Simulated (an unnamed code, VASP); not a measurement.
## One calculation of TiSe2, two programs

```
Se Ti
1.0
     3.53600    0.00000    0.00000
    -1.76800    3.06227    0.00000
     0.00000    0.00000    6.00400
Se Ti
2 1
Cartesian
  1.7680 1.0208 4.4718
  0.0000 2.0415 1.5322
  0.0000 0.0000 0.0000
```

Alike in both runs: functional PBEsol; k mesh 9 × 9 × 5; occupations gaussian, width 0.02 eV; no spin polarisation.

|  | VASP | unnamed code |
| --- | --- | --- |
| version | VASP 6.6.1 | unnamed code |
| potentials or method | VASP PAW PBE potentials, release 64 (Se, Ti_sv) | unnamed-code PAW |
| plane-wave cutoff (eV) | 520 | 420 |
| valence electrons in the cell | 24 | 44 |
| task | electric field gradients | single point |

|  | VASP | unnamed code | unnamed code less VASP |
| --- | --- | --- | --- |
| gap on the k mesh at the Fermi level (eV) | none | none | - |
| pressure (GPa) | -2.2 | -2.3 | -0.14 |
| largest component of the traceless stress (GPa) | 0.94 | 0.92 | -0.014 |
| rms of the force components (eV/Å) | 0.034 | 0.045 | +0.0112 |

Atom by atom the forces differ by 0.011 eV/Å (rms over components). A gap of «none» marks a metal or a gap that the smearing closes. The two sets of potentials don't hold the same shells in valence.

Caveats: this functional lacks dispersion, which binds the layers, so the pressure and a relaxed spacing across them are unreliable; the PAW data sets were made with another functional, which shifts forces and pressure a little (VASP); the PAW data sets come from PBE, with cores solved anew for the run's functional, which leaves a small shift of forces and pressure (unnamed code).

Cost of the runs:

- unnamed code: 2.5 s of wall time on 2 threads of an Arm Neoverse V1, started by `dft run input.yaml --threads 2 --pin off --max-ram 5632MiB --backend cpu --events-out ev --progress --plain --runs-dir out`.

Each time is that of a single run on a host shared with other jobs, which can slow it. A time includes anything else that the run computed. The unnamed code was a development build. These times show the scale of the cost.
